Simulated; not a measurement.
SrAs2Pd2:

```
Pd Sr As
1.0
    -2.19903    2.19903    5.15455
     2.19903   -2.19903    5.15455
     2.19903    2.19903   -5.15455
Pd Sr As
2 1 2
Direct
  0.25000 0.75000 0.50000
  0.75000 0.25000 0.50000
  0.00000 0.00000 0.00000
  0.37621 0.37621 0.00000
  0.62379 0.62379 0.00000
```

The cell is a database's computed one.

| Property | Result |
| --- | --- |
| Program | unnamed code |
| Task | relaxation of cell and atoms |
| Functional | PBE |
| Potentials or basis | built-in PAW |
| Cutoff | 420 eV (not typed: the program's choice for these potentials) |
| k mesh | 9 × 9 × 9 |
| Occupations | fermi-dirac, width 0.05 eV |
| Spin | no spin polarisation |

At the start: volume 19.94 Å³/atom.

Question: Where does the relaxation end?

Answer: It ends after 5 steps and the volume is 20.41 Å³/atom (+2.3 %); space group I4/mmm (No. 139, to 0.05 Å).

The path:
```
step  energy change (eV)  largest force (eV/Å)  volume (Å³)
   1              0.0000                0.0066        99.70
   2             -0.0123                0.0725       102.36
   3             -0.0131                0.0276       102.03
   4             -0.0132                0.0037       102.03
   5             -0.0136                0.0037       102.03
```

Final structure:
```
CELL_PARAMETERS angstrom
-2.21880 2.21880 5.18108
2.21880 -2.21880 5.18108
2.21880 2.21880 -5.18108
ATOMIC_POSITIONS crystal
Pd 0.25000 0.75000 0.50000
Pd 0.75000 0.25000 0.50000
Sr 0.00000 0.00000 0.00000
As 0.37497 0.37497 0.00000
As 0.62503 0.62503 0.00000
```

Caveat: the plane-wave basis is chosen anew once the cell has moved, so the energies of steps on either side of that aren't comparable.

Run time: the PBE cell relaxation behind this (5 atoms in its input) took 22 s of wall time on 2 threads of AMD EPYC 9R14 (Zen 4), with a peak memory of 0.72 GiB. The command was `dft run input.yaml --threads 2 --pin off --max-ram 5632MiB --backend cpu --events-out ev --progress --plain --runs-dir out`. The host was shared, so the time is rough. The program was a development build.
